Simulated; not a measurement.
Runs of the program on CaF3. Symmetry: I4/mmm, No. 139, tetragonal system. Conventional cell: a = 3.799 Å, b = 3.799 Å, c = 6.445 Å, α = 90.00°, β = 90.00°, γ = 90.00°. Ca (site symmetry 4/mmm) is surrounded by 12 F at 2.49 to 2.69 Å. Around F (site symmetry 4/mmm) lie 8 F at 2.49 Å and 4 Ca at 2.69 Å. Around F (site symmetry -4m2) lie 4 Ca at 2.49 Å and 8 F at 2.49 to 2.69 Å. The cell comes from a database or a generator and needn't be the stable form of this composition.

```csv
task,level,k mesh,cutoff (eV),points for each segment of the path,gap on the mesh (eV),pressure (GPa),V0 of scaled cells (Å³/atom),B0 (GPa)
band structure,r2SCAN,10 × 10 × 10,500,14,none,-3.1,-,-
equation of state,PBEsol,10 × 10 × 10,420,-,-,-,(a),85
single point,PBEsol,10 × 10 × 10,420,-,none,-3.6,-,-
equation of state,r2SCAN,10 × 10 × 10,500,-,-,-,11.19,(b)
density of states,PBEsol,8 × 8 × 8,420,-,none,-3.6,-,-
band structure,PBEsol,10 × 10 × 10,420,14,none,-3.6,-,-
band structure,LDA,10 × 10 × 10,420,14,none,-9.0,-,-
phonons,PBEsol,8 × 8 × 8,420,-,none,-,-,-
```

Alike in all rows: potentials or basis built-in PAW; no spin polarisation; cell as given; smearing fermi-dirac 0.05 eV.

**Question.** Estimate the missing entries.

**Answer.** (a) 11.09; (b) 89.

Caveats: the PAW data sets come from PBE, with cores solved anew for the run's functional, which leaves a small shift of forces and pressure; an odd number of electrons without spin polarisation forces a metal (some runs); a magnetic or distorted state may lie lower (some runs); the cell was scaled at fixed shape and fractional positions, which overstates the stiffness of a crystal with free parameters, most of all of layers and chains (some runs); some modes are imaginary (some runs).

A k mesh can miss the band edges.

A gap of «none» marks a metal or a gap under the smearing width.

Not every run made on this cell is shown here.

Run times: 8 timed runs behind this took 5 to 64 s of wall time each (median 14 s), on 1 to 2 threads of various Arm Neoverse and Intel Xeon processors. Among them: PBEsol single point (4 atoms), 5.1 s on one thread; LDA band structure (4 atoms), 7 s on 2 threads; r2SCAN band structure (4 atoms), 13 s on 2 threads; PBEsol equation of state (4 atoms), 39 s on one thread; PBEsol phonon run, 43 s on 2 threads; r2SCAN equation of state (4 atoms), 64 s on 2 threads. The times give a sense of scale, and aren't a controlled comparison. The hosts were shared, so the times are rough. The program was a development build.
